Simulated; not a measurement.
# Structure relaxation of ScRe2

Theory: DFT PBE, scalar-relativistic, plane waves, PAW. Cutoff 420 eV, Γ-centred k mesh, Gaussian smearing, no spin polarisation in the final step.

This is the end of a relaxation of cell and atoms.

```yaml
crystal:
  lattice:
    - [5.28912, 0.00000, 0.00000]
    - [-2.64456, 4.58051, 0.00000]
    - [0.00000, 0.00000, 8.59395]
  atoms:
    - { symbol: Sc, position: [0.33333, 0.66667, 0.06211] }
    - { symbol: Sc, position: [0.66667, 0.33333, 0.56211] }
    - { symbol: Sc, position: [0.33333, 0.66667, 0.43789] }
    - { symbol: Sc, position: [0.66667, 0.33333, 0.93789] }
    - { symbol: Re, position: [0.00000, 0.00000, 0.00000] }
    - { symbol: Re, position: [0.00000, 0.00000, 0.50000] }
    - { symbol: Re, position: [0.82825, 0.65651, 0.25000] }
    - { symbol: Re, position: [0.17175, 0.82825, 0.75000] }
    - { symbol: Re, position: [0.34349, 0.17175, 0.25000] }
    - { symbol: Re, position: [0.17175, 0.34349, 0.75000] }
    - { symbol: Re, position: [0.82825, 0.17175, 0.25000] }
    - { symbol: Re, position: [0.65651, 0.82825, 0.75000] }
```

The zero of energy is the elements' standard structures at the same level; no fitted shifts are applied.

(1) What space group does it have?

(2) What is its formation energy per atom?

(3) Is it a metal?

## Answers

(1) P6_3/mmc (No. 194). Conventional cell: a = 5.289 Å, c = 8.594 Å. Sc is coordinated by 12 Re at 3.06–3.10 Å and 4 Sc at 3.23 Å; around Re on Wyckoff site a (2 atoms of the primitive cell) lie 6 Re at 2.66 Å and 6 Sc at 3.10 Å; Re on Wyckoff site h (6 atoms of the primitive cell) is coordinated by 6 Re at 2.56–2.73 Å and 6 Sc at 3.06–3.10 Å.

(2) -0.34 eV/atom.

(3) Yes, bands cross the Fermi level on the 12×12×6 mesh.

The final run used a 12×12×6 mesh on its 12-atom cell and 0.10 eV smearing. The k mesh leaves about 4 meV/atom of noise in metals. Spin–orbit coupling is left out.

Cost: 3 runs of about 6.6 core-minutes in all, on Arm Neoverse V2 (shared hosts).